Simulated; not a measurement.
Crystal: MnIr.

```xyz
2
Lattice="1.3246 0.7648 4.2399 -1.3246 0.7648 4.2399 0.0000 -1.5295 4.2399" Properties=species:S:1:pos:R:3 pbc="T T T"
Ir    0.0000    0.0000    0.0000
Mn    0.0000    0.0000    6.3598
```

The cell comes from a database or a generator and needn't be the stable form of this composition.

Program: an electronic-structure code. Alike in all runs: potentials or basis all-electron LAPW, scalar-relativistic; spin collinear, ferromagnetic start; cell as given; k mesh 12 × 12 × 12; cutoff (eV) 300; smearing fermi-dirac 0.05 eV; basis error allowed 0.001 eV/atom.

Task: Order these runs on this cell by their pressure, lowest first.
A. level PBEsol+U; U Ir d U = 4 eV, Mn d U = 4 eV
B. level PBEsol
C. level PBEsol+U; U Ir d U = 6 eV, Mn d U = 6 eV
D. level PBEsol+U; U Ir d U = 2 eV, Mn d U = 2 eV
E. level LDA

Result: E (-17.0 GPa), B (-7.7 GPa), D (23.6 GPa), A (39.2 GPa), C (48.1 GPa).

Caveats: the magnetic state may not be the lowest (some runs); U is the effective U less J, on atomic orbitals that reach past the spheres (some runs); the U is typed as a test and isn't derived for this compound (some runs); the pressure on the cell as given is tens of GPa (some runs); the moment fell far below its start of 4 μB, so a state of higher moment may lie lower in energy (some runs).

Not every run made on this cell is shown here.

Timing: 5 timed runs behind this (inputs of 2 atoms) needed 92 s to 15 min of wall time each (median 8.1 min), on 2 threads of Arm Neoverse V1. Of these: LDA band structure, 92 s; PBEsol band structure, 95 s. This isn't a like-for-like benchmark. The hosts were shared, so the times are rough. The program was a development build.
